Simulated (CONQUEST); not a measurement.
CdSiP2:

```
Cd P Si
1.0
     5.68723    0.00000    0.00000
     0.00000    5.68723    0.00000
     0.00000    0.00000   10.49712
Cd P Si
4 8 4
Direct
  0.00380 0.99854 0.99626
  0.50380 0.49854 0.49626
  0.00109 0.50129 0.25122
  0.50109 0.00129 0.75122
  0.25412 0.70256 0.87571
  0.75412 0.20256 0.37571
  0.28595 0.25439 0.12372
  0.78595 0.75439 0.62372
  0.25783 0.79110 0.37752
  0.75783 0.29110 0.87752
  0.20070 0.25996 0.62403
  0.70070 0.75996 0.12403
  0.00087 0.50403 0.75156
  0.50087 0.00403 0.25156
  0.49425 0.49659 0.99545
  0.99425 0.99659 0.49545
```

The cell is a database's computed one.

The cell isn't the ideal one: atoms moved at random, drawn with an rms of 0.05 Å.

Base run:

| Property | Result |
| --- | --- |
| Program | CONQUEST 1.3 |
| Functional | PBE |
| Potentials or basis | PseudoDojo NC PBE, DZP, multi-site functions of range 10 bohr, grid cutoff 120 Ha |
| k mesh | 4 × 4 × 2 |
| Occupations | fermi-dirac, width 0.05 eV |
| Spin | no spin polarisation |

Its results: band gap on the k mesh 1.36 eV; pressure 2.7 GPa; largest force 1.190 eV/Å.

Q: The run is repeated on the same cell with these changes: potentials or basis from PseudoDojo NC PBE, DZP, multi-site functions of range 10 bohr, grid cutoff 120 Ha to PseudoDojo NC PBE, DZP, multi-site functions of range 3 bohr, grid cutoff 120 Ha. What comes out?

A: Band gap on the k mesh 0.88 eV; pressure 11.5 GPa; largest force 3.117 eV/Å.

Caveats: multi-site functions contract the basis, which raises the energy a little and makes forces and stress less exact; the box holds several primitive cells, so bands are folded and the points are those of the box's own zone; the basis of atomic orbitals isn't converged, which shifts pressures, moduli and gaps.

A k mesh can miss the band edges.

Time and hardware: of two timed runs behind this (PBE single point), the shorter took 1.7 min of wall time and the longer 2.3 min, on one thread of Intel Xeon Platinum 8488C (Sapphire Rapids). Launch command: `OMP_NUM_THREADS=1 Conquest`. The hosts were shared with other jobs, which can slow a run.
